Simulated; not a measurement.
SnIr, DFT, PBEsol, all-electron LAPW, scalar-relativistic, run on 1 thread of Arm Neoverse V2 on a shared host.

The cell is COD entry 1538816, as deposited and not checked against the literature; nothing was relaxed. It differs from other determinations. The listed cell was then made from it by scaling, straining or moving an atom.

Command: `dft run input.yaml --threads 1 --pin off --max-ram 4096MiB --backend cpu --events-out ev --progress --plain --runs-dir out`

```yaml
crystal:
  lattice:
    - [4.059599511, 0.0, 0.0]
    - [-2.0297997555, 3.5157163057, 0.0]
    - [0.0, 0.0, 5.63]
  atoms:
    - { symbol: Sn, position: [0.3333333333, 0.6666666667, 0.25] }
    - { symbol: Sn, position: [0.6666666667, 0.3333333333, 0.75] }
    - { symbol: Ir, position: [0.0, 0.0, 0.0] }
    - { symbol: Ir, position: [0.0, 0.0, 0.5] }
kpoints:
  mp_grid: { grid: [11, 11, 7] }
  band_path:
    path:
      - [0.0, 0.0, 0.0]
      - [0.5, 0.0, 0.0]
      - [0.3333333333, 0.3333333333, 0.0]
      - [0.0, 0.0, 0.0]
      - [0.0, 0.0, 0.5]
      - [0.5, 0.0, 0.5]
      - [0.3333333333, 0.3333333333, 0.5]
      - [0.0, 0.0, 0.5]
      - [0.5, 0.0, 0.5]
    npoints: 5
scf:
  occupations: { method: fermi_dirac, width: 0.05 }
hamiltonian:
  xc: pbesol
  pseudopotentials: { kind: all_electron, lapw: { basis_error: 0.001 } }
output:
  forces: true
  stress: true
  eigenvalues: true
```

(1) How large is the problem that the program sets up?

(2) About how long does it take, and how much memory does it use?

Answers

(1) 64 irreducible k-points, 867 plane waves at Γ, 76 bands.

(2) 120 s of wall time for 8 SCF iterations, with a peak of 0.92 GiB. Times on shared machines scatter by tens of per cent.
